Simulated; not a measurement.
The cell is ZnCdSe2 (P3m1) from a database structure; cell and atoms were relaxed with r2SCAN. It is trigonal, P3m1 (No. 156); a = 4.154 Å, c = 6.882 Å in the conventional setting, 25.72 Å³ an atom. Zn has 4 Se at 2.45–2.51 Å; Cd has 4 Se at 2.61–2.65 Å; Se has 3 Zn at 2.51 Å and 1 Cd at 2.65 Å; Se has 1 Zn at 2.45 Å and 3 Cd at 2.61 Å.

```cif
data_structure
_symmetry_space_group_name_H-M 'P3m1'
_symmetry_Int_Tables_number 156
_cell_length_a 4.1543
_cell_length_b 4.1543
_cell_length_c 6.8822
_cell_angle_alpha 90.000
_cell_angle_beta 90.000
_cell_angle_gamma 120.000
_cell_volume 102.86
loop_
_atom_site_label
_atom_site_type_symbol
_atom_site_symmetry_multiplicity
_atom_site_Wyckoff_symbol
_atom_site_fract_x
_atom_site_fract_y
_atom_site_fract_z
_atom_site_occupancy
Zn1 Zn 1 a 0.00000 0.00000 0.00062 1
Cd1 Cd 1 c 0.66667 0.33333 0.49363 1
Se1 Se 1 c 0.66667 0.33333 0.10916 1
Se2 Se 1 a 0.00000 0.00000 0.64458 1
```

4 runs of the program on this cell differ in the functional (and in the settings that go with it). Levels are in eV from each run's valence top; v1 is the last filled band, c1 the first empty one.

Run A, mean stress +1.7 GPa (compression positive):

| point | v2 | v1 | c1 | c2 |
| --- | --- | --- | --- | --- |
| Γ | 0.00 | 0.00 | 0.72 | 2.31 |
| M | -1.61 | -0.77 | 2.96 | 3.41 |
| K | -2.11 | -1.84 | 3.90 | 4.82 |

Run B, mean stress -3.3 GPa (compression positive):

| point | v2 | v1 | c1 | c2 |
| --- | --- | --- | --- | --- |
| Γ | 0.00 | 0.00 | 0.45 | 2.11 |
| M | -1.65 | -0.78 | 2.79 | 3.23 |
| K | -2.15 | -1.87 | 3.72 | 4.68 |

Run C, mean stress +0.6 GPa (compression positive):

| point | v2 | v1 | c1 | c2 |
| --- | --- | --- | --- | --- |
| Γ | 0.00 | 0.00 | 1.72 | 3.31 |
| M | -1.71 | -0.83 | 3.93 | 4.43 |
| K | -2.26 | -1.99 | 4.71 | 6.02 |

Run D, mean stress +0.5 GPa (compression positive):

| point | v2 | v1 | c1 | c2 |
| --- | --- | --- | --- | --- |
| Γ | 0.00 | 0.00 | 2.33 | 3.98 |
| M | -1.75 | -0.85 | 4.61 | 5.11 |
| K | -2.31 | -2.03 | 5.38 | 6.74 |

Q: Match the runs to LDA, PBE, HSE06, PBE0.

A: A is PBE, B is LDA, C is HSE06, D is PBE0. In order of the gap: LDA 0.45, PBE 0.72, HSE06 1.72, PBE0 2.33 eV.

(Simulation; spin polarisation is off.)

The runs are scalar-relativistic, without spin-orbit coupling.

The program warns that its thresholds are loose for a hybrid's stress.

The meshes of the hybrids are coarse, so their gaps aren't converged to the digits shown.

Wall-clock times with 4 atoms in the input: LDA single point, 14 s; PBE relaxation, 18 s; PBE band structure, 22 s; r2SCAN relaxation, 56 s; PBE0 single point, 3.9 min; HSE06 single point, 4 min. They ran on 2 threads of Arm Neoverse V2. Launch command: `dft run input.yaml --threads 2 --pin off --max-ram 2211MiB --backend cpu --events-out ev --progress --plain --runs-dir out`. This isn't a like-for-like benchmark. The hosts were shared with other jobs. The program was a development build.
